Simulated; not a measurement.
## LuVO4, one structure, two calculations

Cell: a structure deposited in the COD (listed for 1173 K), ions relaxed with PBE at fixed cell.

```
Lu V O
1.0
    -3.52270    3.52270    3.14755
     3.52270   -3.52270    3.14755
     3.52270    3.52270   -3.14755
Lu V O
2 2 8
Direct
  0.75000 0.25000 0.50000
  0.00000 0.00000 0.00000
  0.50000 0.50000 0.00000
  0.25000 0.75000 0.50000
  0.51263 0.32537 0.18726
  0.07537 0.38810 0.31274
  0.13810 0.32537 0.81274
  0.07537 0.76263 0.68726
  0.23737 0.92463 0.31274
  0.67463 0.48737 0.81274
  0.61190 0.92463 0.68726
  0.67463 0.86190 0.18726
```

Atom numbers follow the list; atoms alike are taken as one site, whose name carries the number of the first.

First run. Method: Kohn–Sham DFT, PBE, plane waves and PAW, scalar-relativistic, 420 eV cutoff, Γ-centred 5×5×5 k-points, Fermi–Dirac smearing 0.02 eV.

| site | atom | V_zz (10²¹ V/m²) | η |
| --- | --- | --- | --- |
| Lu | 1 | 14.35 | 0.00 |
| V | 3 | -3.45 | 0.00 |
| O | 5 | -2.03 | 0.91 |

Second run. The same atoms and settings, except that the functional is r2SCAN and the cutoff is 500 eV.

Task: What does the second run give?

Result: 

```json
{"site": "Lu", "atom": "1", "V_zz": "14.51", "η": "0.00", "change of V_zz": "+0.16"}
{"site": "V", "atom": "3", "V_zz": "-3.58", "η": "0.00", "change of V_zz": "-0.13"}
{"site": "O", "atom": "5", "V_zz": "2.19", "η": "0.86", "change of V_zz": "–"}
```

The largest change of V_zz along a kept axis is on Lu, from 14.35 to 14.51. In per cent, |V_zz| changes by +1 on Lu, +4 on V (all sites that start above 0.5, bar those whose gradient vanishes or changes sign or whose main axis turns by over 40°). On O the largest principal value lies along another axis in the second run, so the two V_zz can't be compared directly.

Without spin–orbit coupling the gradients at and beside Lu can be off by some per cent, at some sites by more.
For the second run: At this cell the principal stresses reach 5 GPa in size with r2SCAN, which can matter for small gradients. The largest force is 0.3 eV/Å, so the atoms aren't at the calculated equilibrium and relaxing them would move these values.

Of two timed runs behind this (inputs of 12 atoms), the shorter took 59 s of wall time and the longer 66 s, on one thread of Arm Neoverse V1. Launch command: `dft run input.yaml --threads 1 --pin off --max-ram 2560MiB --backend cpu --events-out ev --progress --plain --runs-dir out`. The hosts were shared, and the program was a development build.
